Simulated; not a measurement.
# SiC (3C silicon carbide): relaxing cell and atoms and single point

Aim: for SiC (3C silicon carbide), 2 runs in a chain (relaxing cell and atoms and single point).

Method: DFT PBE, scalar-relativistic, plane waves, PAW, and further levels as typed in the inputs.

**Experimental background.**

“On-Demand CMOS-Compatible Fabrication of Ultrathin Self-Aligned SiC Nanowire Arrays”, 2018, pmc:6267454 quotes, for a powder of SiC: lattice constant a 4.3589 Å.

From “Silicon carbide diodes for neutron detection”, 2020, arxiv:2009.14696, for a bulk crystal of SiC: band gap 2.39 eV.

The runs below are set against these values where they give the same quantity.

## Step 1: The system as given

It takes space group F-43m (No. 216, cubic). Conventional cell: a = 4.359 Å, b = 4.359 Å, c = 4.359 Å, α = 90.00°, β = 90.00°, γ = 90.00°. Si (site symmetry -43m) is surrounded by 4 C at 1.89 Å. C (site symmetry -43m) is surrounded by 4 Si at 1.89 Å.

Coordinates:

```xyz
6
Lattice="3.0800 0.0000 0.0000 -1.5400 2.6674 0.0000 0.0000 0.0000 7.5600" Properties=species:S:1:pos:R:3 pbc="T T T"
Si    0.0000    0.0000    0.0000
C     0.0000    0.0000    1.8900
Si    0.0000    1.7782    2.5200
C     0.0000    1.7782    4.4100
Si    1.5400    0.8891    5.0400
C     1.5400    0.8891    6.9300
```

## Step 2: Relaxing cell and atoms: SiC (3C silicon carbide), no spin

File input.yaml:

```yaml
crystal:
  lattice:
    - [3.08, 0.0, 0.0]
    - [-1.54, 2.6673582437, 0.0]
    - [0.0, 0.0, 7.56]
  atoms:
    - { symbol: Si, position: [0.0, 0.0, 0.0] }
    - { symbol: C, position: [0.0, 0.0, 0.25] }
    - { symbol: Si, position: [0.3333333333, 0.6666666667, 0.3333333333] }
    - { symbol: C, position: [0.3333333333, 0.6666666667, 0.5833333333] }
    - { symbol: Si, position: [0.6666666667, 0.3333333333, 0.6666666667] }
    - { symbol: C, position: [0.6666666667, 0.3333333333, 0.9166666667] }
scf:
  occupations: { method: fixed }
output:
  forces: true
  stress: true
  eigenvalues: true
  write_density: true
  write_potential: true
  elf: true
  volumetric_format: npy
hamiltonian:
  xc: pbe
kpoints:
  mp_grid: { grid: [12, 12, 4] }
basis:
  ecutwfc: 560
relax:
  f_tol: 0.002
  max_steps: 60
  cell: { stress_tol: 0.01 }
```

The run is started by

```sh
> dft run input.yaml --threads 4 --pin off --max-ram 10240MiB --backend cpu --events-out ev --progress --plain --runs-dir out
```

The program printed:

```text
Warning: RAYON_NUM_THREADS=4 ignored (pool sized by the plan → 4); use --threads N
Engine: dft, x86_64-unknown-linux-gnu
Pseudopotentials: kind: paw
Pseudopotential: Si, paw, valence charge 4, recommended cutoff 420 eV (normal), Si.paw
Pseudopotential: C, paw, valence charge 4, recommended cutoff 420 eV (normal), C.paw
Functional definition: PBE
  parameter kappa = 0.804
  parameter beta = 0.06672455060314922
  exchange = pbe_x(kappa = kappa, mu = beta*pi^2/3)
  correlation = pbe_c(beta = beta)
Crystal: 6 atoms, lattice volume = 62.109 Å³
Basis set: ecut = 560 eV, 1835 PW (Γ), exchange–correlation on 48×48×120 points (8 copies of the dense FFT grid, shifted against one another)
Bands: 18, of which v1, the nominal top of the filled ones, is band 12 counted from 1 (11 counted from 0)
Symmetry: 18 space group operations
Space group: R3m (ITA 160), of the structure as read, at distance tolerance 4.0e-5 Å
k-points: 69 of 576 (time reversal used)
Non-local potential: Si, projectors of the file, l = 0: 2, l = 1: 2, l = 2: 2
Non-local potential: C, projectors of the file, l = 0: 2, l = 1: 2, l = 2: 1
PAW form: soft (Blöchl's): semilocal exchange-correlation on the pseudo side does not see the compensation charge
PAW one-centre angular grid: Si, 110 points (default); XC on 64 Gauss nodes
PAW one-centre angular grid: C, 110 points (default); XC on 64 Gauss nodes
Initial density: superposition of atomic densities (neutral atoms: chi_scale 0, normalization atom), corrected by the library's trained network
Initial wavefunctions: pseudopotential atomic-orbital guess
Functional: x = pbe(κ = 0.804, μ = 0.2195149727645171), c = pbe(β = 0.06672455060314922)
SCF iter   1: F=—  HF=-2661.480284 eV  |F-HF|=—  |Δ(HF+E_count)|=         —  Δρ=2.20e-3  dr2=2.98e-3  ethr=1.77e-3  ⟨swp⟩=4.0  Hψ=6112  notcnv=0  defer=251
preconditioner: auto → none  [insulator: Δε(μ)=1.333 eV  Ē_g=11.964 eV  n_scr=4 (ndim 8)  ℏωp=23.1 eV  f_vac=0.000  ε∞_Penn≈4.7]
SCF iter   2: F=—  HF=-2661.480514 eV  |F-HF|=—  |Δ(HF+E_count)|=   2.30e-4  Δρ=7.99e-4  dr2=2.12e-4  ethr=1.24e-5  ⟨swp⟩=2.3  Hψ=2738  notcnv=0  defer=271
SCF iter   3: F=—  HF=-2661.480548 eV  |F-HF|=—  |Δ(HF+E_count)|=   3.38e-5  Δρ=3.59e-4  dr2=1.97e-5  ethr=8.82e-7  ⟨swp⟩=2.0  Hψ=1880  notcnv=0  defer=247
SCF iter   4: F=—  HF=-2661.480602 eV  |F-HF|=—  |Δ(HF+E_count)|=   5.44e-5  Δρ=4.52e-5  dr2=6.01e-7  ethr=8.21e-8  ⟨swp⟩=2.0  Hψ=1877  notcnv=0  defer=223
iter 5 did not close the SCF: its close was put off for the readings that it lacked (scf_convergence_deferred on its scf_iter line)
SCF iter   5: F=-2661.480603 eV  HF=-2661.480603 eV  |F-HF|=1.30e-8  |Δ(HF+E_count)|=   1.04e-6  Δρ=4.83e-6  dr2=7.26e-9  ethr=2.51e-9  ⟨swp⟩=2.0  Hψ=1949  notcnv=0  defer=252
SCF iter   6: F=-2661.480603 eV  HF=-2661.480603 eV  |F-HF|=2.33e-10  |Δ(HF+E_count)|=   1.51e-8  Δρ=6.12e-7  dr2=9.60e-11  ethr=3.02e-11  ⟨swp⟩=11.1  Hψ=9075  notcnv=0
SCF 1 converged in 6 iterations: F = -2661.480603 eV  dr2 = 9.60e-11
relax step   1: F+E_penalty+E_count = -2661.48060301 eV  Δ(F+E_penalty+E_count) = +0.000e0 eV  max|allowed force component| = 1.962e-2 eV/Å  Δτ_max = 0.0000 Å  P = +3.146 GPa  Ω = 62.109 Å³  (6 SCF iters, dr2 threshold 1.00e-7 eV, accepted)
Crystal: 6 atoms, lattice volume = 62.584 Å³
Initial density: handed on by an earlier stage of this run
Initial wavefunctions: those handed on with the density
iter 1 solved again at ethr=1.19e-5 eV; its pass at ethr=3.10e-3 eV (dr2=2.86e-3 eV) is discarded
SCF iter   1: F=—  HF=-2661.488474 eV  |F-HF|=—  |Δ(HF+E_count)|=         —  Δρ=1.91e-3  dr2=2.79e-3  ethr=1.19e-5  ⟨swp⟩=2.0  Hψ=5388  notcnv=0  defer=270
preconditioner: auto → none  [insulator: Δε(μ)=1.335 eV  Ē_g=11.905 eV  n_scr=4 (ndim 8)  ℏωp=23.0 eV  f_vac=0.000  ε∞_Penn≈4.7]
SCF iter   2: F=—  HF=-2661.487635 eV  |F-HF|=—  |Δ(HF+E_count)|=   8.39e-4  Δρ=4.89e-4  dr2=1.20e-4  ethr=1.16e-5  ⟨swp⟩=2.0  Hψ=2057  notcnv=0  defer=270
SCF iter   3: F=—  HF=-2661.487587 eV  |F-HF|=—  |Δ(HF+E_count)|=   4.71e-5  Δρ=1.60e-4  dr2=1.29e-5  ethr=5.01e-7  ⟨swp⟩=2.0  Hψ=1819  notcnv=0  defer=129
SCF iter   4: F=-2661.487587 eV  HF=-2661.487587 eV  |F-HF|=1.21e-7  |Δ(HF+E_count)|=   7.73e-7  Δρ=2.36e-5  dr2=2.09e-7  ethr=2.50e-9  ⟨swp⟩=11.7  Hψ=10826  notcnv=0
SCF 2 converged in 4 iterations: F = -2661.487587 eV  dr2 = 2.09e-7
relax step   2: F+E_penalty+E_count = -2661.48758684 eV  Δ(F+E_penalty+E_count) = -6.984e-3 eV  max|allowed force component| = 3.192e-2 eV/Å  Δτ_max = 0.0009 Å  P = +1.457 GPa  Ω = 62.584 Å³  energy of the carried Pulay correction = -2.773e-5 eV  (4 SCF iters, dr2 threshold 6.00e-7 eV, accepted)
Crystal: 6 atoms, lattice volume = 63.029 Å³
iter 1 solved again at ethr=1.03e-5 eV; its pass at ethr=3.10e-3 eV (dr2=2.47e-3 eV) is discarded
SCF iter   1: F=—  HF=-2661.490250 eV  |F-HF|=—  |Δ(HF+E_count)|=         —  Δρ=1.75e-3  dr2=2.40e-3  ethr=1.03e-5  ⟨swp⟩=2.0  Hψ=5388  notcnv=0  defer=270
preconditioner: auto → none  [insulator: Δε(μ)=1.350 eV  Ē_g=11.853 eV  n_scr=4 (ndim 8)  ℏωp=22.9 eV  f_vac=0.000  ε∞_Penn≈4.7]
SCF iter   2: F=—  HF=-2661.489537 eV  |F-HF|=—  |Δ(HF+E_count)|=   7.13e-4  Δρ=4.52e-4  dr2=1.05e-4  ethr=9.99e-6  ⟨swp⟩=2.0  Hψ=2057  notcnv=0  defer=270
SCF iter   3: F=—  HF=-2661.489495 eV  |F-HF|=—  |Δ(HF+E_count)|=   4.18e-5  Δρ=1.43e-4  dr2=1.11e-5  ethr=4.36e-7  ⟨swp⟩=2.0  Hψ=1831  notcnv=0  defer=123
SCF iter   4: F=-2661.489495 eV  HF=-2661.489495 eV  |F-HF|=1.11e-7  |Δ(HF+E_count)|=   1.94e-7  Δρ=2.11e-5  dr2=1.78e-7  ethr=2.50e-9  ⟨swp⟩=11.5  Hψ=10716  notcnv=0
SCF 3 converged in 4 iterations: F = -2661.489495 eV  dr2 = 1.78e-7
relax step   3: F+E_penalty+E_count = -2661.48949524 eV  Δ(F+E_penalty+E_count) = -1.908e-3 eV  max|allowed force component| = 4.911e-3 eV/Å  Δτ_max = 0.0010 Å  P = -0.069 GPa  Ω = 63.029 Å³  energy of the carried Pulay correction = -5.341e-5 eV  (4 SCF iters, dr2 threshold 6.00e-7 eV, accepted)
Crystal: 6 atoms, lattice volume = 63.008 Å³
iter 1 solved again at ethr=5.29e-8 eV; its pass at ethr=3.10e-3 eV (dr2=1.27e-5 eV) is discarded
SCF iter   1: F=—  HF=-2661.489592 eV  |F-HF|=—  |Δ(HF+E_count)|=         —  Δρ=1.78e-4  dr2=1.71e-5  ethr=5.29e-8  ⟨swp⟩=2.0  Hψ=5865  notcnv=0  defer=137
preconditioner: auto → none  [insulator: Δε(μ)=1.374 eV  Ē_g=11.864 eV  n_scr=4 (ndim 8)  ℏωp=22.9 eV  f_vac=0.000  ε∞_Penn≈4.7]
SCF iter   2: F=—  HF=-2661.489571 eV  |F-HF|=—  |Δ(HF+E_count)|=   2.06e-5  Δρ=6.17e-5  dr2=1.51e-6  ethr=5.29e-8  ⟨swp⟩=2.0  Hψ=1892  notcnv=0  defer=138
SCF iter   3: F=-2661.489571 eV  HF=-2661.489571 eV  |F-HF|=7.31e-8  |Δ(HF+E_count)|=   4.45e-7  Δρ=2.05e-5  dr2=1.55e-7  ethr=1.83e-9  ⟨swp⟩=12.7  Hψ=10583  notcnv=0
SCF 4 converged in 3 iterations: F = -2661.489571 eV  dr2 = 1.55e-7
relax step   4: F+E_penalty+E_count = -2661.48957063 eV  Δ(F+E_penalty+E_count) = -7.539e-5 eV  max|allowed force component| = 5.091e-4 eV/Å  Δτ_max = 0.0001 Å  P = -0.001 GPa  Ω = 63.008 Å³  energy of the carried Pulay correction = -5.222e-5 eV  (3 SCF iters, dr2 threshold 4.39e-7 eV, accepted)
Crystal: 6 atoms, lattice volume = 63.007 Å³
iter 1 solved again at ethr=9.30e-10 eV; its pass at ethr=3.10e-3 eV (dr2=2.23e-7 eV) is discarded
SCF iter   1: F=—  HF=-2661.489585 eV  |F-HF|=—  |Δ(HF+E_count)|=         —  Δρ=2.46e-5  dr2=2.34e-7  ethr=9.30e-10  ⟨swp⟩=1.0  Hψ=5244  notcnv=0
preconditioner: auto → none  [insulator: Δε(μ)=1.373 eV  Ē_g=11.864 eV  n_scr=4 (ndim 8)  ℏωp=22.9 eV  f_vac=0.000  ε∞_Penn≈4.7]
SCF iter   2: F=—  HF=-2661.489571 eV  |F-HF|=—  |Δ(HF+E_count)|=   1.43e-5  Δρ=9.76e-6  dr2=2.24e-8  ethr=9.30e-10  ⟨swp⟩=2.0  Hψ=1951  notcnv=0
SCF iter   3: F=—  HF=-2661.489571 eV  |F-HF|=—  |Δ(HF+E_count)|=  3.61e-10  Δρ=4.32e-6  dr2=3.59e-9  ethr=9.33e-11  ⟨swp⟩=2.6  Hψ=2017  notcnv=0
SCF iter   4: F=-2661.489571 eV  HF=-2661.489571 eV  |F-HF|=5.05e-11  |Δ(HF+E_count)|=   1.22e-9  Δρ=5.32e-7  dr2=6.10e-11  ethr=1.08e-12  ⟨swp⟩=6.2  Hψ=8024  notcnv=0
SCF 5 converged in 4 iterations: F = -2661.489571 eV  dr2 = 6.10e-11
relax step   5: F+E_penalty+E_count = -2661.48957074 eV  Δ(F+E_penalty+E_count) = -1.078e-7 eV  max|allowed force component| = 5.349e-5 eV/Å  Δτ_max = 0.0000 Å  P = +0.002 GPa  Ω = 63.007 Å³  energy of the carried Pulay correction = -5.220e-5 eV  (4 SCF iters, dr2 threshold 2.58e-10 eV, accepted)
Initial wavefunctions: pseudopotential atomic-orbital guess (no wavefunctions were taken with the density)
iter 1 solved again at ethr=5.36e-8 eV; its pass at ethr=3.10e-3 eV (dr2=1.29e-5 eV) is discarded
SCF iter   1: F=—  HF=-2661.489636 eV  |F-HF|=—  |Δ(HF+E_count)|=         —  Δρ=9.58e-6  dr2=5.61e-9  ethr=5.36e-8  ⟨swp⟩=3.1  Hψ=9424  notcnv=0  defer=265
preconditioner: auto → none  [insulator: Δε(μ)=1.373 eV  Ē_g=11.866 eV  n_scr=4 (ndim 8)  ℏωp=22.9 eV  f_vac=0.000  ε∞_Penn≈4.7]
SCF iter   2: F=—  HF=-2661.489619 eV  |F-HF|=—  |Δ(HF+E_count)|=   1.67e-5  Δρ=4.68e-6  dr2=1.52e-9  ethr=2.34e-11  ⟨swp⟩=3.2  Hψ=2603  notcnv=0  defer=227
SCF iter   3: F=—  HF=-2661.489620 eV  |F-HF|=—  |Δ(HF+E_count)|=   1.29e-8  Δρ=2.01e-6  dr2=2.33e-10  ethr=6.33e-12  ⟨swp⟩=2.2  Hψ=1975  notcnv=0  defer=227
SCF iter   4: F=—  HF=-2661.489620 eV  |F-HF|=—  |Δ(HF+E_count)|=   2.99e-9  Δρ=2.38e-7  dr2=2.89e-11  ethr=1.00e-12  ⟨swp⟩=2.0  Hψ=1955  notcnv=0  defer=227
SCF iter   5: F=-2661.489620 eV  HF=-2661.489620 eV  |F-HF|=0.00e0  |Δ(HF+E_count)|=  3.18e-12  Δρ=6.92e-8  dr2=1.71e-12  ethr=1.00e-12  ⟨swp⟩=10.6  Hψ=7891  notcnv=0
SCF 6 converged in 5 iterations: F = -2661.489620 eV  dr2 = 1.71e-12
relax step   6: F+E_penalty+E_count = -2661.48961952 eV  Δ(F+E_penalty+E_count) = -4.877e-5 eV  max|allowed force component| = 5.670e-5 eV/Å  Δτ_max = 0.0000 Å  P = +0.000 GPa  Ω = 63.007 Å³  stress off target by 1.14e-3 GPa  SCF on the basis re-selected at this cell (its energy is not comparable with the rows above)  (5 SCF iters)
basis re-selected at this cell: Δ(F+E_penalty+E_count) = -4.877e-5 eV, ΔP = -0.001 GPa vs the last step (what re-selecting the basis moved, of the pressure what is left beyond the Pulay correction that the steps carried, after the strain that the cell walked since its last selection, with what the two solves' SCF thresholds leave and, on support functions, any second-order correction that the steps lacked; it is no measure of the basis error at this ecutwfc). This SCF's stress stands 1.14e-3 GPa from its target on what of the cell is left free (relax.cell.stress_tol is 1.00e-2 GPa) and its largest allowed force component is 5.67e-5 eV/Å (relax.f_tol is 2.00e-3 eV/Å): within both
SCF converged after 5 iterations
Free energy (F): -2661.489620 eV
Harris-Foulkes:  -2661.489620 eV  (|F-HF|=0.00e0)
Internal energy: -2661.489620 eV  (E = F + TS)
E sigma→0 (E₀):  -2661.489620 eV
Fermi energy:    9.292829 eV
--- Per-component energies (eV) ---
  E_band       = 82.532751
  E_kinetic    = 404.653651
  E_local      = -316.000550  (includes V_loc(G=0)·N_el)
  E_nonlocal   = 155.150219
  E_hartree    = 96.615980
  E_xc         = -315.680622
  E_vxc        = -327.028927  (∫ρ·V_xc dr)
  E_paw        = -1836.108467  (= ΣΔE_a)
  E_vpaw       = -27.473618  (= ΣTr[D̂ρ^β])
  E_aug_tail   = 0.000013  (compensation charges beyond the density's cutoff)
  E_ewald      = -850.119844
  E_smearing   = -0.000000  (= −TS)
  E_closure    = -0.000000  (closes the sum)
  Σ components = -2661.489620   (vs F -2661.489620, Δ=0.00e0)
--- Forces (eV/Å), atoms counted from 1 ---
  atom   1  Si    -0.00000000     0.00000000    -0.00005680
  atom   2  C     -0.00000000    -0.00000000     0.00005660
  atom   3  Si     0.00000000     0.00000000    -0.00005680
  atom   4  C      0.00000000     0.00000000     0.00005660
  atom   5  Si    -0.00000000     0.00000000    -0.00005680
  atom   6  C      0.00000000     0.00000000     0.00005660
  max |Σ_I F_I| component: 5.99e-7 eV/Å
--- Stress (GPa, compression-positive) ---
       -0.000185       0.000000      -0.000000
       -0.000000      -0.000185       0.000000
       -0.000000       0.000000       0.001137
  P = ⅓ Tr σ = 0.0003 GPa (0.003 kbar)
--- Band table (eV; the first three rows and the last of 69) ---
  k-point 0: bands = ["-5.9939", "-3.9544", "-3.9544", "3.1646", "3.1646", "8.4517", "8.4517", "8.4517", "8.4517", "9.2928", "9.2928", "9.2928", "14.8414", "14.8414", "15.3342", "16.4999", "16.4999", "16.5000"]
  k-point 1: bands = ["-5.8597", "-4.8128", "-3.0124", "1.5867", "5.0273", "8.2970", "8.2970", "8.5667", "8.6887", "8.6887", "9.1982", "9.1982", "14.6512", "15.1449", "15.5916", "16.5756", "16.5756", "16.6371"]
  k-point 2: bands = ["-5.4610", "-5.4610", "-2.4821", "0.8396", "6.9321", "6.9321", "8.2438", "8.2438", "8.9640", "8.9640", "8.9640", "8.9640", "14.5875", "15.4932", "15.4932", "16.4610", "16.4610", "17.0146"]
  k-point 68: bands = ["-1.4125", "-1.4125", "-1.4125", "1.9710", "1.9710", "1.9710", "4.6228", "4.6228", "4.6228", "6.2089", "6.2089", "6.2089", "14.3901", "14.3901", "14.3901", "17.0738", "17.0738", "17.0738"]
--- Relaxed structure (5 steps of the walk, 5 accepted, 1 SCFs on fresh bases) ---
  F+E_penalty+E_count = -2661.48961952 eV   max|allowed force component| = 5.670e-5 eV/Å   (the final SCF, on the basis selected at the relaxed cell)
  cell:  # Å, volume = 63.0075 Å³
    - [3.0969136999142575, 1.2518652698833838e-18, 1.3314373208884696e-34]
    - [-1.5484568499571287, 2.6820059374538046, 3.0466862012330686e-33]
    - [3.2680734239720595e-34, 8.823798244724562e-33, 7.585830892975262]
  atoms:
    - { symbol: Si, position: [-2.1077304368458546e-35, 6.317819158086222e-34, 5.7923221135756e-8] }
    - { symbol: C, position: [-1.0896380857548267e-34, -7.320647595877689e-34, 0.24999994207677884] }
    - { symbol: Si, position: [0.33333333333333326, 0.6666666666666665, 0.3333333912565544] }
    - { symbol: C, position: [0.33333333333333326, 0.6666666666666665, 0.5833332754101122] }
    - { symbol: Si, position: [0.6666666666666665, 0.33333333333333326, 0.6666667245898876] }
    - { symbol: C, position: [0.6666666666666665, 0.33333333333333326, 0.9166666087434455] }
```

Wall time 10 s (4 threads of Intel Xeon 6975P-C (Granite Rapids), shared host); peak memory 0.46 GiB.

The steps of the relaxation:

| step | energy from step 1 (eV/cell) | largest force component (eV/Å) | pressure (GPa) | volume (Å³) |
| --- | --- | --- | --- | --- |
| 1 | 0.0000 | 0.0196 | 3.15 | 62.11 |
| 2 | -0.0070 | 0.0319 | 1.46 | 62.58 |
| 3 | -0.0089 | 0.0049 | -0.07 | 63.03 |
| 4 | -0.0090 | 0.0005 | 0.00 | 63.01 |
| 5 | -0.0090 | 0.0001 | 0.00 | 63.01 |
| 6 | -0.0090 | 0.0001 | 0.00 | 63.01 |

Step 1 is the start. Step 6 repeats the geometry before it on a plane-wave basis chosen anew for that cell, so its energy need not be comparable with the rows above.

|  | before | after | change |
| --- | --- | --- | --- |
| a (Å) | 3.080 | 3.097 | +0.5 % |
| b (Å) | 3.080 | 3.097 | +0.5 % |
| c (Å) | 7.560 | 7.586 | +0.3 % |
| volume (Å³/atom) | 10.35 | 10.50 | +1.4 % |
| shortest distance (Å) | 1.887 | 1.896 | +0.5 % |
| space group (0.01 Å) | F-43m | F-43m | same |

Density in a lattice plane of the grid's cell (edges 3.10 and 7.59 Å, at 0.000 of the third edge), which holds Si and C.

Ten even steps from ' ' (0.05 e/Å³) to '@' (1.78 e/Å³):
```
  ..::::::::::::::..
......::::::::::....
      ..........    
          ..        
        ......      
      ....::....    
      ..--==--..    
      ::--==--::    
      ..::--::..    
        ......      
          ..        
                    
----::..........::--
%%##++--......--++##
@@@@**--......--**@@
@@%%==::      ::==%%
**==::..      ..::==
----..          ..--
........      ......
    ..::......::..  
```
Columns run along the first of these edges and rows up along the second, over one cell in 10 and 20 even steps from the bottom left corner. Atoms in the plane (fractional): Si at (1.00, 0.00), C at (1.00, 0.25).

ELF in the same plane.

Ten even steps from ' ' (0.01) to '@' (0.92):
```
..::##%%%%##%%%%##::
::--**####**####**==
::::--==++++++==--::
    ..::--==--::..  
    ..::------::..  
    ::==**##**==::  
  ..--##@@@@@@##--..
    --##@@@@@@##--  
    ::++%%%%%%++::  
    ..--++**++--..  
      ..--==--..    
--------------------
####%%##++--++##%%##
--**@@@@**--**@@@@**
  --%%%%**--**%%%%--
++**##**--..--**##**
@@@@%%==..  ..==%%@@
@@%%**--..  ..--**%%
--::--==------==--::
++::==####**####==::
```
Columns run along the first of these edges and rows up along the second, over one cell in 10 and 20 even steps from the bottom left corner. Atoms in the plane (fractional): Si at (1.00, 0.00), C at (1.00, 0.25).

Both are smooth fields of the valence electrons: close to the nuclei they are not physical.

Outside the cores ELF peaks at 0.93 on the C–Si line, 0.9 Å from C.

## Step 3: Single point: HSE06, mesh 6×6×2

It takes the final geometry of step 2.

File input.yaml:

```yaml
crystal:
  lattice:
    - [3.0969136999, 0.0, 0.0]
    - [-1.54845685, 2.6820059375, 0.0]
    - [0.0, 0.0, 7.585830893]
  atoms:
    - { symbol: Si, position: [0.0, 0.0, 5.79e-08] }
    - { symbol: C, position: [0.0, 0.0, 0.2499999421] }
    - { symbol: Si, position: [0.3333333333, 0.6666666667, 0.3333333913] }
    - { symbol: C, position: [0.3333333333, 0.6666666667, 0.5833332754] }
    - { symbol: Si, position: [0.6666666667, 0.3333333333, 0.6666667246] }
    - { symbol: C, position: [0.6666666667, 0.3333333333, 0.9166666087] }
scf:
  occupations: { method: fixed }
output:
  eigenvalues: true
hamiltonian:
  xc: hse06
kpoints:
  mp_grid: { grid: [6, 6, 2] }
basis:
  ecutwfc: 500
```

The run is started by

```sh
> dft run input.yaml --threads 4 --pin off --max-ram 10240MiB --backend cpu --events-out ev --progress --plain --runs-dir out
```

The program printed, cut to the lines that bear on the results:

```text
Warning: RAYON_NUM_THREADS=4 ignored (pool sized by the plan → 4); use --threads N
[...]
[... 3 set-up lines as earlier in the session ...]
Functional definition: HSE06
[...]
davidson cushion auto → on  (no smearing: the cushion is to keep the highest requested band from converging to the state above it; pin scf.eigensolver.cushion to override)
Crystal: 6 atoms, lattice volume = 63.007 Å³
Basis set: ecut = 500 eV, 1587 PW (Γ)
Bands: 18, of which v1, the nominal top of the filled ones, is band 12 counted from 1 (11 counted from 0)
[... 1 set-up line as earlier in the session ...]
Space group: F-43m (ITA 216), of the structure as read, at distance tolerance 4.0e-5 Å
k-points: 14 of 72 (time reversal used)
[...]
hybrid outer 2: dexx = +6.484e-8 eV, tail = 4.55e-8 eV, Δε = 1.27e-3 eV (about 1.29e-4 eV left of the loop's levels)
the search or the solves at the SCF's close seem to have found levels that the self-consistency loop had missed (the run counts 1). By its estimate they hold under 1e-12 electrons; where the run keeps them, the occupations were computed again with them
hybrid SCF converged: 2 outer / 7 inner (+2 warm-up), last move |dexx| = 6.48e-8 eV, tail = 4.55e-8 eV
Stability not checked: this state was not tested for a lower state beside it, because the functional holds exact exchange (a hybrid, or Hartree-Fock), whose exchange loop this test does not read (fock_operator; see scf.lower_state_search)
Free energy (F): -2663.350829 eV
Frozen-core exchange: fock
[...]
E sigma→0 (E₀):  -2663.350829 eV
Fermi energy:    8.693248 eV
[...]
--- Band table (eV; the first three rows and the last of 14) ---
  k-point 0: bands = ["-8.1599", "-5.9474", "-5.9474", "1.9693", "1.9693", "7.7706", "7.7706", "7.7706", "7.7706", "8.6908", "8.6908", "8.6932", "15.4418", "15.4418", "16.0218", "17.1775", "17.1775", "17.1786"]
[...]
```

Wall time 7 s (4 threads of Intel Xeon 6975P-C (Granite Rapids), shared host); peak memory 1.2 GiB.

## Step 4: Summary of results

```
step  level   k mesh  volume (Å³/atom)  pressure (GPa)  energy (eV)  gap on the mesh (eV)  time
   2    PBE  12×12×4             10.50             0.0    -2661.490                  1.37  10 s
   3  HSE06    6×6×2             10.50             n/a    -2663.351                  2.24   7 s
```

Totals of different systems or levels have different zeros; only balanced differences at one level mean anything.

| quantity | value |
| --- | --- |
| relaxed cell, step 2 (conventional) | a = 4.380 Å, b = 4.380 Å, c = 4.380 Å, α = 90.00°, β = 90.00°, γ = 90.00° |

**Reading.** Against the measured lattice constant a of SiC, 4.3589 Å (powder; quoted in “On-Demand CMOS-Compatible Fabrication of Ultrathin Self-Aligned SiC Nanowire Arrays”, 2018, pmc:6267454), the calculated 4.380 Å is off by +0.5 %. That is the cell relaxed with PBE, without thermal expansion or zero-point motion. Against the measured gap of SiC, 2.39 eV (quoted in “Silicon carbide diodes for neutron detection”, 2020, arxiv:2009.14696), the calculated 2.24 eV is off by -0.15 eV. 2 values of this kind are on record in papers (2.39 to 2.4 eV); this one was drawn at random among those near their median. It is a Kohn-Sham gap, without temperature or zero-point motion.
